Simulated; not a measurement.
## VO2: what changed settings do

The reference input for the program (plane-wave DFT with PAW):

```yaml
crystal:
  lattice:
    - [2.512075, -1.533597, 0.0]
    - [2.512075, 1.533597, 0.0]
    - [-1.552908, 0.0, 4.803229]
  atoms:
    - { symbol: V, position: [0.0, 0.0, 0.0], spin: 2.0 }
    - { symbol: O, position: [0.738329, 0.738329, 0.20108] }
    - { symbol: O, position: [0.261671, 0.261671, 0.79892] }
basis:
  ecutwfc: 420
kpoints:
  mp_grid: { grid: [6, 6, 4] }
hamiltonian:
  xc: pbe
scf:
  occupations: { method: gaussian, width: 0.1 }
  lower_state_search: "off"
output:
  forces: true
  stress: true
  eigenvalues: true
  populations: true
magnetization:
  spin_polarized: true
```

Command:

```bash
dft run input.yaml --threads 1 --pin off --max-ram 1331MiB --backend cpu --events-out ev --progress --plain --runs-dir out
```

The run converges in 15 SCF iterations on 47 irreducible k-points: pressure -7.34 GPa, largest force 0.518 eV/Å, no gap, cell moment 1.00 μB.

Settings here are deliberately varied, not converged. Each trial's input is given as a difference from the reference's; energies are extrapolated to zero smearing where there is one, and pressure is positive in compression.

Trial 1:

```diff
 crystal:
   atoms:
-    - { symbol: V, position: [0.0, 0.0, 0.0], spin: 2.0 }
+    - { symbol: V, position: [0.0, 0.0, 0.0] }
 basis:
-  ecutwfc: 420
+  ecutwfc: "14 Ha"
 kpoints:
-  mp_grid: { grid: [6, 6, 4] }
+  mp_grid: { kspacing: 1.0 }
 hamiltonian:
-  xc: pbe
+  xc: blyp
+  hubbard: { sites: [{ species: V, l: d, u_eff: 1.6 }], projectors: atomic }
+  dispersion: d4
 scf:
-  occupations: { method: gaussian, width: 0.1 }
-  lower_state_search: "off"
+  occupations: { method: gaussian, width: 0.0094 }
 output:
-  populations: true
-magnetization:
-  spin_polarized: true
```

The run converges in 22 SCF iterations on 8 irreducible k-points: pressure -9.06 GPa, largest force 0.843 eV/Å, no gap. It warns that the cutoff lies under the recommended one, 420 eV for these potentials; that the count of filled bands differs between k-points. Under a U the state reached may not be the lowest. Forces of BLYP on these PAW sets can be off by 10 %.

Trial 2:

```diff
 crystal:
   atoms:
-    - { symbol: V, position: [0.0, 0.0, 0.0], spin: 2.0 }
+    - { symbol: V, position: [0.0, 0.0, 0.0], spin: 0.9 }
+  symmetry: { time_reversal: false }
 kpoints:
-  mp_grid: { grid: [6, 6, 4] }
+  mp_grid: { grid: [2, 2, 1] }
```

The program refuses the input:

```text
Error: inconsistent input (crystal.symmetry.time_reversal, crystal.symmetry.detect): time_reversal: false is refused where crystal.symmetry.detect is not typed false — with detection left on, false cannot take time reversal from the run: detection, or the section that takes its place, decides whether it is kept …
```

Next try, with these keys changed back:

```diff
 crystal:
-  symmetry: { time_reversal: false }
```

The run converges in 14 SCF iterations on 3 irreducible k-points: energy 126 meV per atom above the reference, pressure -6.88 GPa, largest force 0.720 eV/Å, no gap, cell moment 1.00 μB.

Trial 3:

```diff
 crystal:
   atoms:
-    - { symbol: V, position: [0.0, 0.0, 0.0], spin: 2.0 }
+    - { symbol: V, position: [0.0, 0.0, 0.0], spin: 0.9 }
 basis:
-  ecutwfc: 420
+  ecutwfc: 280
```

The run converges in 13 SCF iterations on 47 irreducible k-points: energy 689 meV per atom above the reference, pressure -10.23 GPa, largest force 0.759 eV/Å, no gap, cell moment 1.00 μB. It warns that the cutoff lies under the recommended one, 420 eV for these potentials.

Wall times with 3 atoms in the input, where recorded: BLYP+D4+U single point, 4.5 s; PBE single point (3 runs), 2.9 to 16 s each. They ran on one thread (processor not recorded). Each time covers all that its run computed. The program was a development build.
